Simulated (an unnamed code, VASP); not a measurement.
Given: the input of a run of VASP 6.6.1 on CdO (Monteponite).

The input INCAR:

```
SYSTEM = CdO
  PREC = Accurate
  ENCUT = 520
  EDIFF = 1E-7
  ISMEAR = 0
  SIGMA = 0.026000000000000002
  LREAL = .False.
  LASPH = .True.
  NELM = 80
  ALGO = Fast
  ISIF = 2
  LWAVE = .False.
  LCHARG = .True.
  GGA = PE
  LELF = .True.
  LVHAR = .True.
  NBANDS = 16
```

KPOINTS

```
regular mesh
0
Gamma
  10 10 10
  0 0 0
```

The input POSCAR:

```
CdO
1.0
    0.0000000000      2.3495000000      2.3495000000
    2.3495000000      0.0000000000      2.3495000000
    2.3495000000      2.3495000000      0.0000000000
Cd O
1 1
Direct
    0.0000000000      0.0000000000      0.0000000000
    0.5000000000      0.5000000000      0.5000000000
```

Potentials or basis: VASP PAW PBE potentials, release 64 (Cd, O).

Run with:

```bash
$ cat potpaw_PBE.64/Cd/POTCAR potpaw_PBE.64/O/POTCAR > POTCAR
$ mpirun -np 1 vasp_std > vasp.out
```

**Question.** Translate it to the unnamed code. Potentials there: unnamed-code PAW.

**Answer.** As run (the cutoff follows the program's own potentials):

File input.yaml:

```yaml
crystal:
  lattice:
    - [0.0, 2.3495, 2.3495]
    - [2.3495, 0.0, 2.3495]
    - [2.3495, 2.3495, 0.0]
  atoms:
    - { symbol: Cd, position: [0.0, 0.0, 0.0] }
    - { symbol: O, position: [0.5, 0.5, 0.5] }
hamiltonian:
  xc: pbe
  pseudopotentials: { kind: paw }
kpoints:
  mp_grid: { grid: [10, 10, 10] }
scf:
  occupations: { method: gaussian, width: 0.026 }
output:
  forces: true
  stress: true
  eigenvalues: true
```

Potentials or basis: unnamed-code PAW.

Command:

```sh
$ dft run input.yaml --threads 2 --pin off --max-ram 5632MiB --backend cpu --events-out ev --progress --plain --runs-dir out
```

Both were run:

|  | VASP | unnamed code | unnamed code less VASP |
| --- | --- | --- | --- |
| gap on the k mesh at the Fermi level (eV) | none | none | - |
| pressure (GPa) | 7.6 | 6.1 | -1.52 |

A gap of «none» marks a metal or a gap that the smearing closes. The two sets of potentials don't hold the same shells in valence.

Caveats: this crystal is a semiconductor, whose small gap the functional closes, so the metal is an error of the method; the pressure holds a Pulay correction of +0.5 GPa for the finite cutoff (unnamed code).

How long it took:

|  | VASP | unnamed code |
| --- | --- | --- |
| wall time | not given | 0.75 s |
| run on | 1 core | 2 threads |
| processor | Intel Xeon 6975P-C (Granite Rapids) | Arm Neoverse V1 |
| launch command | `mpirun -np 1 vasp_std > vasp.out` | `dft run input.yaml --threads 2 --pin off --max-ram 5632MiB --backend cpu --events-out ev --progress --plain --runs-dir out` |

Each run was timed once on a host shared with other jobs, which can slow it. A run may also have computed things that aren't shown. The unnamed code was a development build. These times show the scale of the cost.
